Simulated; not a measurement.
# Ag2F: one crystal by all-electron and frozen-core methods

The same cell of Ag2F is computed with full-potential LAPW, frozen-core PAW and datasets made for this crystal, to set the results side by side.

Computed with an electronic-structure code (DFT r²SCAN, scalar-relativistic, unless a step's input says otherwise).

### Step 1. The system as given

It takes space group P-3m1 (No. 164, trigonal). Conventional cell: a = 2.995 Å, b = 2.995 Å, c = 5.726 Å, α = 90.00°, β = 90.00°, γ = 120.00°. Around Ag (site symmetry 3m) lie 3 F at 2.46 Å and 3 Ag at 2.81 Å. Around F (site symmetry -3m) lie 6 Ag at 2.46 Å.

As a file:

```
CELL_PARAMETERS angstrom
2.99510 0.00000 0.00000
-1.49755 2.59383 0.00000
0.00000 0.00000 5.72564
ATOMIC_POSITIONS crystal
Ag 0.33333 0.66667 0.69340
Ag 0.66667 0.33333 0.30660
F 0.00000 0.00000 0.00000
```

The cell is one relaxed in the Materials Project, used as it stands.

Atoms are numbered in the order of the input: Ag1, Ag2, F3.

### Step 2. Full-potential LAPW

input.yaml reads:

```yaml
crystal:
  lattice:
    - [2.9951012634, 0.0, 0.0]
    - [-1.4975506317, 2.593833781, 0.0]
    - [0.0, 0.0, 5.72564215]
  atoms:
    - { symbol: Ag, position: [0.3333333333, 0.6666666667, 0.69340427] }
    - { symbol: Ag, position: [0.6666666667, 0.3333333333, 0.30659573] }
    - { symbol: F, position: [0.0, 0.0, 0.0] }
kpoints:
  mp_grid: { grid: [16, 16, 7] }
  band_path:
    path:
      - [0.0, 0.0, 0.0]
      - [0.5, 0.0, 0.0]
      - [0.3333333333, 0.3333333333, 0.0]
      - [0.0, 0.0, 0.0]
      - [0.0, 0.0, 0.5]
      - [0.5, 0.0, 0.5]
      - [0.3333333333, 0.3333333333, 0.5]
      - [0.0, 0.0, 0.5]
      - [0.5, 0.0, 0.5]
    npoints: 14
scf:
  occupations: { method: fermi_dirac, width: 0.03 }
hamiltonian:
  xc: r2scan
  pseudopotentials: { kind: all_electron, lapw: { basis_error: 0.0005 } }
output:
  forces: true
  stress: true
  eigenvalues: true
  fatbands: true
  populations: true
  dos: { projected: true, de: 0.2, e_range: [-14, 8] }
```

Launch:

```
dft run input.yaml --threads 1 --pin off --max-ram 4096MiB --backend cpu --events-out ev --progress --plain --runs-dir out
```

### Step 3. Frozen-core PAW

input.yaml: that of step 2 with these lines changed.

```diff
@@ -27,3 +27,3 @@
   xc: r2scan
-  pseudopotentials: { kind: all_electron, lapw: { basis_error: 0.0005 } }
+  pseudopotentials: { kind: paw }
 output:
@@ -32,4 +32,9 @@
   eigenvalues: true
-  fatbands: true
+  efg: { contact_densities: true }
   populations: true
+  bader: true
   dos: { projected: true, de: 0.2, e_range: [-14, 8] }
+  write_density: true
+  write_potential: true
+  elf: true
+  volumetric_format: npy
```

### Step 4. Datasets made for this crystal

input.yaml: that of step 3 with these lines changed.

```diff
@@ -22,3 +22,3 @@
       - [0.5, 0.0, 0.5]
-    npoints: 14
+    npoints: 8
 scf:
@@ -27,3 +27,3 @@
   xc: r2scan
-  pseudopotentials: { kind: paw }
+  pseudopotentials: { kind: all_electron, datasets: crystal }
 output:
@@ -33,8 +33 @@
   efg: { contact_densities: true }
-  populations: true
-  bader: true
-  dos: { projected: true, de: 0.2, e_range: [-14, 8] }
-  write_density: true
-  write_potential: true
-  elf: true
-  volumetric_format: npy
```

(Steps that only read results are left out.)

What does the calculation give? Wanted: pressure; gap; largest force; Bader charges; highest ELF.

As calculated:

| quantity | value |
| --- | --- |
| pressure | LAPW -0.02, PAW -0.03, crystal datasets 0.00 GPa |
| gap (LAPW) | none |
| largest force | LAPW 0.009, PAW 0.016, crystal datasets 0.008 eV/Å |
| Bader charges (PAW) | Ag1 +0.37, F3 -0.75 e |
| highest ELF (PAW) | 0.82, 0.56 Å from F |

**Reading.** The pressure is within half a GPa of zero, so the volume is close to equilibrium at this level. The count of 65 electrons in bands leaves a band partly filled, so there is no gap. Within 0.3 eV of the Fermi level the largest projected share is Ag 5s (63 %). The projection holds only the free atom's occupied shells (Ag 5s, Ag 4d, F 2p in this range). The field gradient at F3, the largest by crystal datasets, is 5.52 by PAW and 5.52 by crystal datasets (10²¹ V/m²), within 5 %. Spin–orbit coupling is left out, which moves gradients at and beside heavy atoms by some per cent and at worst by a factor of two. PAW lies less than 0.01 GPa from LAPW in pressure. The price, with the outputs that each input asks for: 2.4 min for LAPW against 48 s for PAW, about 3 to one.

Run times: 3 timed runs behind this (inputs of 3 atoms) took 48 s to 2.4 min of wall time each, on one thread of Intel Xeon Platinum 8259CL (Skylake/Cascade Lake). The hosts were shared with other jobs. The program was a development build.
